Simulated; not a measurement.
**Deforming BAs**

```yaml
crystal:
  lattice:
    - [0.00000, 2.40963, 2.40963]
    - [2.40963, 0.00000, 2.40963]
    - [2.40963, 2.40963, 0.00000]
  atoms:
    - { symbol: B, position: [0.75000, 0.75000, 0.75000] }
    - { symbol: As, position: [0.00000, 0.00000, 0.00000] }
```

Atom numbers follow the list: B1, As2.

The cell is the one relaxed in the Materials Project (mp-10044), not relaxed further here; entries there can be hypothetical.

Computed with an electronic-structure code, DFT, LDA, all-electron LAPW, scalar-relativistic.

The runs use a Γ-centred 11×11×11 k mesh, Fermi–Dirac smearing of 0.01 eV, basis error target 1 meV/atom, no spin polarisation.

The unchanged cell is at -7.19 GPa.

Semilocal functionals give too small gaps.

x, y and z are the Cartesian axes of the cell as listed; fractional coordinates follow a strain, and an engineering shear is twice the off-diagonal strain component.

With equal xy, yz and zx engineering shear strains of +1.5 %: energy change +4 meV/atom; stress change (xx, yy, zz, yz, xz, xy) 0.12, 0.12, 0.12, -2.21, -2.21, -2.21 GPa, compression positive; change of the force on As2 (-0.071, -0.071, -0.071) eV/Å; gap on the k mesh 1.18 → 1.16 eV.

With z strained by +3 % at fixed volume: energy change +12 meV/atom; stress change (xx, yy, zz, yz, xz, xy) 3.20, 3.20, -6.40, 0.00, 0.00, 0.00 GPa, compression positive; gap on the k mesh 1.18 → 0.86 eV.

Question: With this change (atom 2 (As) moved by (0.0000, 0.0000, 0.1200) Å), what becomes of the energy and stress and forces and gap?

Answer: Energy change +54 meV/atom; stress change (xx, yy, zz, yz, xz, xy) 1.20, 1.20, 0.18, 0.00, 0.00, -3.78 GPa, compression positive; change of the force on As2 (0.000, 0.000, -1.799) eV/Å; gap on the k mesh 1.18 → 0.20 eV.

Question: What force constant does this one finite step give for As2 along its displacement (all its periodic images move with it)?

Answer: k = −ΔF·u/|u|² = 14.99 eV/Å², so the force pulls the atom back.

Run times: 4 timed runs behind this (inputs of 2 atoms) took 21 to 52 s of wall time each, on one thread of Arm Neoverse V1. Launch command: `dft run input.yaml --threads 1 --pin off --max-ram 2048MiB --backend cpu --events-out ev --progress --plain --runs-dir out`. The hosts were shared, so the times are rough. The program was a development build.
